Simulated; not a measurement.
**Ni: checking an input**

The cell (1 atom) is Ni as a measured crystal structure (space group Fm-3m). The computed pressure is over 10 GPa in size, so the cell is far from the computed equilibrium volume. Source: COD entry 2102284; it may be a high-temperature, high-pressure or metastable form.

All numbers below come from DFT, r2SCAN, PAW, plane waves, scalar-relativistic (development build ahead of 0.2.0).

```yaml
crystal:
  lattice:
    - [0.0, 1.77535, 1.77535]
    - [1.77535, 0.0, 1.77535]
    - [1.77535, 1.77535, 0.0]
  atoms:
    - { symbol: Ni, position: [0.0, 0.0, 0.0], spin: 2.0 }
magnetization:
  spin_polarized: true
hamiltonian:
  xc: r2scan
  pseudopotentials: { kind: paw }
basis:
  ecutwfc: 500
kpoints:
  mp_grid: { grid: [12, 12, 12] }
scf:
  occupations: { method: gaussian, width: 0.1 }
  lower_state_search: "off"
  algorithm: density_mixing
  max_iter: 70
  mixing: { algorithm: broyden, ndim: 8, beta: 2.0 }
output:
  forces: true
  stress: true
```

r2SCAN tends to overstate moments and magnetic energies in itinerant metals. With one magnetic atom in the cell its copies can only be parallel; orders in a larger cell may lie lower. Only one magnetic start was run, with no search, so the state need not be the lowest.

The run was started with:
```sh
dft run input.yaml --threads 2 --pin off --max-ram 5120MiB --backend cpu --events-out ev --progress --plain --runs-dir out
```

Machine: 2 threads of Arm Neoverse V1, with other jobs on the host.

Does the program run this input?

No, it refuses it: invalid value for `scf.mixing.beta`: must be finite and in (0, 1]; got 2

What has to change?

The setting at fault is “Broyden, β 2.0, history 8”: with the default settings (Broyden mixing, preconditioner none) the same cell converges in 14 iterations, spin-polarised, site moments Ni1 0.82 μB, total 0.75 μB per cell, no gap on the k-mesh. Changes that cure it: β lowered to 0.5 (15 iterations).
